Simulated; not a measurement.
# TiAu (P-6m2): relaxation of cell and atoms with PBEsol

Aim: the relaxation of cell and atoms of TiAu with PBEsol.

All numbers are computed with an electronic-structure code; they aren't measurements. Logs are shortened: lines on timing, memory, paths and dates and some standing lists are left out, and cuts for length are marked.

## 1. The crystal as given

The structure is hexagonal, space group P-6m2 (No. 187). The conventional cell has a = 2.986 Å, b = 2.986 Å, c = 4.554 Å, α = 90.00°, β = 90.00°, γ = 120.00°. Au (site symmetry -6m2) is surrounded by 6 Ti at 2.86 Å and 6 Au at 2.99 Å. Ti (site symmetry -6m2) is surrounded by 6 Au at 2.86 Å and 6 Ti at 2.99 Å.

Measurements of this composition are mostly on another form, of space group No. 51.

## 2. Relaxation of cell and atoms, PBEsol, target pressure 30 GPa, at which the enthalpy is minimised

Input file input.yaml:

```yaml
crystal:
  lattice:
    - [2.9864759274, 0.0, 0.0]
    - [-1.4932379637, 2.5863640209, 0.0]
    - [0.0, 0.0, 4.554018]
  atoms:
    - { symbol: Au, position: [0.3333333333, 0.6666666667, 0.5] }
    - { symbol: Ti, position: [0.0, 0.0, 0.0] }
kpoints:
  mp_grid: { grid: [10, 10, 6] }
scf:
  occupations: { method: fermi_dirac, width: 0.05 }
hamiltonian:
  xc: pbesol
  pseudopotentials: { kind: all_electron, lapw: { basis_error: 0.001 } }
output:
  forces: true
  stress: true
relax:
  f_tol: 0.005
  max_steps: 60
  cell: { p_target: 30 }
```

Potentials or basis: all-electron LAPW, scalar-relativistic.

Run with:

```sh
$ dft run input.yaml --threads 1 --pin off --max-ram 3072MiB --backend cpu --events-out ev --progress --plain --runs-dir out
```

The log of the run:

```text
Warning: RAYON_NUM_THREADS=1 ignored (pool sized by the plan → 1); use --threads N
The last accepted step is kept in <dir> (removed where the run ends without a failure and the disk answers)
LAPW: plane waves up to 8.146 Å⁻¹, error target 1.0e-3 eV per atom; small_component_spin mean_spin; Ti in spheres of 1.340 Å, 12 of its electrons in bands, Dirac shells []; Au in spheres of 1.430 Å, 43 of its electrons in bands, Dirac shells [] (how accurate: hamiltonian.pseudopotentials.lapw.basis_error, Limitations)
Engine: dft, x86_64-unknown-linux-gnu
Pseudopotentials: kind: all_electron
Pseudopotential: Au, LAPW, valence charge 43, lapw/all_electron/scalar/gaussian/Au, Koelling and Harmon's equation, gaussian nucleus
Pseudopotential: Ti, LAPW, valence charge 12, lapw/all_electron/scalar/gaussian/Ti, Koelling and Harmon's equation, gaussian nucleus
Functional definition: PBEsol
  exchange = pbesol_x
  correlation = pbesol_c
Crystal: 2 atoms, lattice volume = 35.176 Å³
Basis set: ecut = 252.81570034009104 eV, 311 PW (Γ), exchange–correlation at level 2
Bands: 33, of which v1, the nominal top of the filled ones, is band 28 counted from 1 (27 counted from 0)
Symmetry: 12 space group operations
Space group: P-6m2 (ITA 187), of the structure as read, at distance tolerance 3.3e-5 Å
k-points: 56 of 600 (time reversal used)
Non-local potential: Au, projectors of the file, none
Non-local potential: Ti, projectors of the file, none
Initial density: superposition of atomic densities (chi_scale 0.1, normalization cell, long waves kept (reshape's long-wave potential 0.00 eV rms))
Initial wavefunctions: plane waves of lowest kinetic energy (no species holds an atomic orbital)
Functional: x = pbesol(κ = 0.804, μ = 0.12345679012345678), c = pbesol(β = 0.046)
iter 1 solved again at ethr=1.77e-2 eV; its pass at ethr=1.00e-1 eV (dr2=9.76e0 eV) is discarded
SCF iter   1: F=—  HF=-540292.889882 eV  |F-HF|=—  |Δ(HF+E_count)|=         —  Δρ=8.89e-2  dr2=9.76e0  ethr=1.77e-2  ⟨swp⟩=2.0  Hψ=11274  notcnv=0
preconditioner: auto → Kerker (q_TF=auto, 2.939 Å⁻¹)  [metal: Δε(μ)=0.026 eV  Ē_g=5.808 eV  σ=0.050 eV  W_gap=0.13  n_scr=22 (ndim 8)  ℏωp=24.2 eV  f_vac=0.000  D(μ)=2.60/eV (n_scr^D=22)]
SCF iter   2: F=—  HF=-540293.411324 eV  |F-HF|=—  |Δ(HF+E_count)|=   5.21e-1  Δρ=6.09e-2  dr2=3.14e0  ethr=1.77e-2  ⟨swp⟩=2.1  Hψ=5194  notcnv=0
iter 3 solved again at ethr=1.90e-4 eV; its pass at ethr=5.71e-3 eV (dr2=1.04e-1 eV) is discarded
SCF iter   3: F=—  HF=-540290.672320 eV  |F-HF|=—  |Δ(HF+E_count)|=    2.74e0  Δρ=1.49e-2  dr2=1.05e-1  ethr=1.90e-4  ⟨swp⟩=2.0  Hψ=9485  notcnv=0
SCF iter   4: F=—  HF=-540290.633536 eV  |F-HF|=—  |Δ(HF+E_count)|=         —  Δρ=1.38e-2  dr2=2.63e-1  ethr=1.90e-4  ⟨swp⟩=2.0  Hψ=5809  notcnv=0
the basis was enlarged: its passes take 365.2 KiB over the memory plan, 1 of 1 planned eigensolver slots
SCF iter   5: F=—  HF=-540290.584931 eV  |F-HF|=—  |Δ(HF+E_count)|=   4.86e-2  Δρ=5.61e-3  dr2=3.60e-2  ethr=1.90e-4  ⟨swp⟩=2.0  Hψ=5470  notcnv=0
SCF iter   6: F=—  HF=-540290.575041 eV  |F-HF|=—  |Δ(HF+E_count)|=   9.89e-3  Δρ=2.33e-3  dr2=8.17e-3  ethr=6.55e-5  ⟨swp⟩=2.0  Hψ=5560  notcnv=0
SCF iter   7: F=—  HF=-540290.573295 eV  |F-HF|=—  |Δ(HF+E_count)|=   1.75e-3  Δρ=1.02e-3  dr2=9.09e-4  ethr=1.48e-5  ⟨swp⟩=2.0  Hψ=5537  notcnv=0
SCF iter   8: F=—  HF=-540290.573108 eV  |F-HF|=—  |Δ(HF+E_count)|=   1.87e-4  Δρ=3.43e-4  dr2=4.07e-5  ethr=1.65e-6  ⟨swp⟩=2.0  Hψ=5535  notcnv=0
SCF iter   9: F=—  HF=-540290.573113 eV  |F-HF|=—  |Δ(HF+E_count)|=   5.12e-6  Δρ=1.44e-4  dr2=1.80e-5  ethr=7.39e-8  ⟨swp⟩=2.0  Hψ=5535  notcnv=0
SCF iter  10: F=—  HF=-540290.573109 eV  |F-HF|=—  |Δ(HF+E_count)|=   3.78e-6  Δρ=4.31e-5  dr2=1.21e-6  ethr=3.27e-8  ⟨swp⟩=2.0  Hψ=5535  notcnv=0
SCF iter  11: F=-540290.573109 eV  HF=-540290.573109 eV  |F-HF|=7.57e-9  |Δ(HF+E_count)|=   3.35e-7  Δρ=1.05e-5  dr2=2.89e-8  ethr=2.19e-9  ⟨swp⟩=2.0  Hψ=5535  notcnv=0
SCF 1 converged in 11 iterations: F = -540290.573109 eV  dr2 = 2.89e-8
relax step   1: F+E_penalty+E_count = -540290.57310852 eV  Δ(F+E_penalty+E_count) = +0.000e0 eV  max|allowed force component| = 8.674e-18 eV/Å  Δτ_max = 0.0000 Å  P = -7.280 GPa  Ω = 35.176 Å³  (11 SCF iters, accepted)
Crystal: 2 atoms, lattice volume = 30.302 Å³
Basis set: ecut = 279.24426802688754 eV, 311 PW (Γ), exchange–correlation at level 2
Initial density: handed on by an earlier stage of this run
Initial wavefunctions: those handed on with the density
iter 1 solved again at ethr=6.96e-4 eV; its pass at ethr=1.00e-1 eV (dr2=3.83e-1 eV) is discarded
SCF iter   1: F=—  HF=-540290.561334 eV  |F-HF|=—  |Δ(HF+E_count)|=         —  Δρ=1.93e-2  dr2=3.81e-1  ethr=6.96e-4  ⟨swp⟩=2.7  Hψ=8909  notcnv=0
preconditioner: auto → Kerker (q_TF=auto, 3.013 Å⁻¹)  [metal: Δε(μ)=0.010 eV  Ē_g=7.628 eV  σ=0.050 eV  W_gap=0.05  n_scr=22 (ndim 8)  ℏωp=26.1 eV  f_vac=0.000  D(μ)=3.10/eV (n_scr^D=34)]
iter 2 solved again at ethr=1.62e-5 eV; its pass at ethr=6.94e-4 eV (dr2=8.93e-3 eV) is discarded
SCF iter   2: F=—  HF=-540290.509537 eV  |F-HF|=—  |Δ(HF+E_count)|=   5.18e-2  Δρ=5.73e-3  dr2=8.94e-3  ethr=1.62e-5  ⟨swp⟩=2.0  Hψ=9308  notcnv=0
SCF iter   3: F=—  HF=-540290.483654 eV  |F-HF|=—  |Δ(HF+E_count)|=   2.59e-2  Δρ=6.63e-3  dr2=5.28e-2  ethr=1.62e-5  ⟨swp⟩=3.0  Hψ=5883  notcnv=0
SCF iter   4: F=—  HF=-540290.474438 eV  |F-HF|=—  |Δ(HF+E_count)|=   9.22e-3  Δρ=2.03e-3  dr2=4.93e-3  ethr=1.62e-5  ⟨swp⟩=2.2  Hψ=5541  notcnv=0
SCF iter   5: F=—  HF=-540290.472884 eV  |F-HF|=—  |Δ(HF+E_count)|=   1.55e-3  Δρ=8.95e-4  dr2=1.62e-4  ethr=8.96e-6  ⟨swp⟩=2.0  Hψ=5410  notcnv=0
SCF iter   6: F=—  HF=-540290.472638 eV  |F-HF|=—  |Δ(HF+E_count)|=   2.46e-4  Δρ=2.83e-4  dr2=1.91e-5  ethr=2.95e-7  ⟨swp⟩=3.0  Hψ=5637  notcnv=0
SCF iter   7: F=—  HF=-540290.472632 eV  |F-HF|=—  |Δ(HF+E_count)|=   5.99e-6  Δρ=1.33e-4  dr2=8.48e-6  ethr=3.47e-8  ⟨swp⟩=2.0  Hψ=5496  notcnv=0
SCF iter   8: F=—  HF=-540290.472631 eV  |F-HF|=—  |Δ(HF+E_count)|=   1.34e-6  Δρ=5.54e-5  dr2=1.65e-6  ethr=1.54e-8  ⟨swp⟩=2.0  Hψ=5496  notcnv=0
SCF iter   9: F=-540290.472630 eV  HF=-540290.472630 eV  |F-HF|=1.70e-8  |Δ(HF+E_count)|=   5.69e-7  Δρ=1.14e-5  dr2=4.23e-8  ethr=3.01e-9  ⟨swp⟩=2.0  Hψ=5496  notcnv=0
SCF 2 converged in 9 iterations: F = -540290.472630 eV  dr2 = 4.23e-8
relax step   2: F+E_penalty+E_count = -540290.47263024 eV  Δ(F+E_penalty+E_count) = +1.005e-1 eV  max|allowed force component| = 5.204e-18 eV/Å  Δτ_max = 0.0000 Å  P = +17.344 GPa  Ω = 30.302 Å³  (9 SCF iters, accepted)
Crystal: 2 atoms, lattice volume = 28.035 Å³
Basis set: ecut = 294.09965925155177 eV, 311 PW (Γ), exchange–correlation at level 2
iter 1 solved again at ethr=1.89e-4 eV; its pass at ethr=1.00e-1 eV (dr2=1.04e-1 eV) is discarded
[... 41 lines left out ...]
Crystal: 2 atoms, lattice volume = 28.583 Å³
Basis set: ecut = 290.3344048138785 eV, 311 PW (Γ), exchange–correlation at level 2
iter 1 solved again at ethr=1.55e-8 eV; its pass at ethr=1.00e-1 eV (dr2=8.52e-6 eV) is discarded
SCF iter   1: F=—  HF=-540290.267975 eV  |F-HF|=—  |Δ(HF+E_count)|=         —  Δρ=1.67e-4  dr2=8.79e-6  ethr=1.55e-8  ⟨swp⟩=4.8  Hψ=10687  notcnv=0
preconditioner: auto → Kerker (q_TF=auto, 3.043 Å⁻¹)  [metal: Δε(μ)=0.013 eV  Ē_g=8.462 eV  σ=0.050 eV  W_gap=0.07  n_scr=22 (ndim 8)  ℏωp=26.9 eV  f_vac=0.000  D(μ)=2.61/eV (n_scr^D=34)]
SCF iter   2: F=—  HF=-540290.267973 eV  |F-HF|=—  |Δ(HF+E_count)|=   2.08e-6  Δρ=1.10e-4  dr2=4.00e-6  ethr=1.55e-8  ⟨swp⟩=2.0  Hψ=5484  notcnv=0
SCF iter   3: F=—  HF=-540290.267972 eV  |F-HF|=—  |Δ(HF+E_count)|=   7.98e-7  Δρ=4.78e-5  dr2=7.05e-7  ethr=7.27e-9  ⟨swp⟩=2.0  Hψ=5484  notcnv=0
SCF iter   4: F=—  HF=-540290.267972 eV  |F-HF|=—  |Δ(HF+E_count)|=   3.80e-7  Δρ=2.69e-5  dr2=3.47e-7  ethr=1.28e-9  ⟨swp⟩=2.0  Hψ=5484  notcnv=0
iter 5 solved again at ethr=5.30e-11 eV; its pass at ethr=6.31e-10 eV (dr2=2.91e-8 eV) is discarded
SCF iter   5: F=—  HF=-540290.267972 eV  |F-HF|=—  |Δ(HF+E_count)|=   7.97e-8  Δρ=9.10e-6  dr2=2.91e-8  ethr=5.30e-11  ⟨swp⟩=2.0  Hψ=9284  notcnv=0
SCF iter   6: F=-540290.267972 eV  HF=-540290.267972 eV  |F-HF|=9.31e-10  |Δ(HF+E_count)|=   9.20e-9  Δρ=2.57e-6  dr2=1.65e-9  ethr=5.30e-11  ⟨swp⟩=2.0  Hψ=5484  notcnv=0
SCF 6 converged in 6 iterations: F = -540290.267972 eV  dr2 = 1.65e-9
relax step   6: F+E_penalty+E_count = -540290.26797163 eV  Δ(F+E_penalty+E_count) = -3.984e-3 eV  max|allowed force component| = 1.966e-17 eV/Å  Δτ_max = 0.0000 Å  P = +30.008 GPa  Ω = 28.583 Å³  (6 SCF iters, accepted)
Basis set: ecut = 290.3344048138785 eV, 313 PW (Γ), exchange–correlation at level 2
iter 1 solved again at ethr=4.78e-11 eV; its pass at ethr=1.00e-1 eV (dr2=2.63e-8 eV) is discarded
SCF iter   1: F=—  HF=-540290.268007 eV  |F-HF|=—  |Δ(HF+E_count)|=         —  Δρ=1.77e-5  dr2=1.71e-8  ethr=4.78e-11  ⟨swp⟩=6.8  Hψ=15793  notcnv=0  reapply=50
preconditioner: auto → Kerker (q_TF=auto, 3.043 Å⁻¹)  [metal: Δε(μ)=0.014 eV  Ē_g=8.462 eV  σ=0.050 eV  W_gap=0.07  n_scr=22 (ndim 8)  ℏωp=26.9 eV  f_vac=0.000  D(μ)=2.61/eV (n_scr^D=34)]
SCF iter   2: F=-540290.268007 eV  HF=-540290.268007 eV  |F-HF|=2.10e-9  |Δ(HF+E_count)|=   4.63e-7  Δρ=9.47e-6  dr2=6.96e-9  ethr=3.11e-11  ⟨swp⟩=3.0  Hψ=5667  notcnv=0
SCF 7 converged in 2 iterations: F = -540290.268007 eV  dr2 = 6.96e-9
relax step   7: F+E_penalty+E_count = -540290.26800733 eV  Δ(F+E_penalty+E_count) = -3.570e-5 eV  max|allowed force component| = 1.503e-17 eV/Å  Δτ_max = 0.0000 Å  P = +30.009 GPa  Ω = 28.583 Å³  stress off target by 1.23e-2 GPa  SCF on the basis re-selected at this cell (its energy is not comparable with the rows above)  (2 SCF iters)
basis re-selected at this cell: Δ(F+E_penalty+E_count) = -3.570e-5 eV, ΔP = +0.000 GPa vs the last step (what re-selecting the basis moved, after the strain that the cell walked since its last selection, with what the two solves' SCF thresholds leave and, on support functions, any second-order correction that the steps lacked; it is no measure of the basis error at this ecutwfc). The dense FFT grid was sized anew with the basis: this SCF ran on 16×16×30 points, the steps before it on 16×16×24, so part of this shift can come from that change (see relax.cell in the input reference). This SCF's stress stands 1.23e-2 GPa from its target on what of the cell is left free (relax.cell.stress_tol is 5.00e-2 GPa) and its largest allowed force component is 1.50e-17 eV/Å (relax.f_tol is 5.00e-3 eV/Å): within both
SCF converged after 2 iterations
Free energy (F): -540290.268007 eV
Harris-Foulkes:  -540290.268007 eV  (|F-HF|=2.10e-9)
Internal energy: -540290.247079 eV  (E = F + TS)
E sigma→0 (E₀):  -540290.257543 eV
Entropy (-TS):   -0.020928 eV (-10.464 meV/atom)
Fermi energy:    24.280286 eV
--- Per-component energies (eV) ---
  E_band       = -3957.659406
  E_kinetic    = 612749.082018
  E_xc         = -10897.166034
  E_electrostatic = -1142142.163063  (all electrons and nuclei)
  E_smearing   = -0.020928  (= −TS)
  E_closure    = 0.000000  (closes the sum)
  E_atoms      = -540279.110163  (free atoms, spherical and without spin; not in F)
  Σ components = -540290.268007   (vs F -540290.268007, Δ=0.00e0)
  Basis errors (estimates in eV, not in F): energy 2.8e-4 per atom: plane waves 2.2e-4 (1.2e-4 summed), levels above the bands 3.8e-55, relativity 1.1e-8, radial functions 6.6e-5, core shells 1.6e-6; eigenvalues (radial functions only) 5.7e-7; not estimated: angular momenta, meshes, grids; target (lapw.basis_error) 1.0e-3; muffin-tin radii Ti 1.251 Å, Au 1.335 Å
--- Forces (eV/Å), atoms counted from 1 ---
  atom   1  Au    -0.00000000    -0.00000000     0.00000000
  atom   2  Ti     0.00000000     0.00000000     0.00000000
  max |Σ_I F_I| component: 2.54e-17 eV/Å
--- Stress (GPa, compression-positive) ---
       30.012262       0.000000       0.000000
        0.000000      30.012262       0.000000
        0.000000       0.000000      30.001427
  P = ⅓ Tr σ = 30.0087 GPa (300.087 kbar)
--- Relaxed structure (6 steps of the walk, 6 accepted, 1 SCFs on fresh bases) ---
  F+E_penalty+E_count = -540290.26800733 eV   max|allowed force component| = 1.503e-17 eV/Å   (the final SCF, on the basis selected at the relaxed cell)
  cell:  # Å, volume = 28.5826 Å³
    - [2.724572275412939, -9.362326046805888e-34, 0.0]
    - [-1.3622861377064694, 2.359548804954377, 0.0]
    - [0.0, 0.0, 4.446050799719135]
  atoms:
    - { symbol: Au, position: [0.33333333333333337, 0.6666666666666667, 0.5] }
    - { symbol: Ti, position: [0.0, -2.7755575615628914e-17, 0.0] }
```

Wall time 4.3 min (1 thread of Intel Xeon at 2.50GHz (Skylake/Cascade Lake), shared host); peak memory 0.4 GiB.

Results:

* Free energy: -540290.2680 eV
* Relaxed volume: 14.29 Å³/atom
* Relaxed cell: a = 2.725 Å, b = 2.725 Å, c = 4.446 Å, α = 90.00°, β = 90.00°, γ = 120.00°
* Space group after relaxing (to 0.05 Å): P-6m2 (No. 187)
* Energy change on relaxing (the enthalpy is what falls): +152.6 meV/atom
* Ionic steps: 7
* Pressure after relaxing: 30.0 GPa

The path:
| step | energy change (eV) | largest force (eV/Å) | volume (Å³) |
| --- | --- | --- | --- |
| 1 | 0.0000 | 0.0000 | 35.18 |
| 2 | 0.1005 | 0.0000 | 30.30 |
| 3 | 0.4276 | 0.0000 | 28.04 |
| 4 | 0.3266 | 0.0000 | 28.48 |
| 5 | 0.3091 | 0.0000 | 28.56 |
| 6 | 0.3051 | 0.0000 | 28.58 |
| 7 | 0.3051 | 0.0000 | 28.58 |

Final structure:
```yaml
crystal:
  lattice:
    - [2.72457, 0.00000, 0.00000]
    - [-1.36229, 2.35955, 0.00000]
    - [0.00000, 0.00000, 4.44605]
  atoms:
    - { symbol: Au, position: [0.33333, 0.66667, 0.50000] }
    - { symbol: Ti, position: [0.00000, 0.00000, 0.00000] }
```

Caveat: the volume moved by over 15 %. The run has no spin-orbit coupling, so splittings on Au are missing.
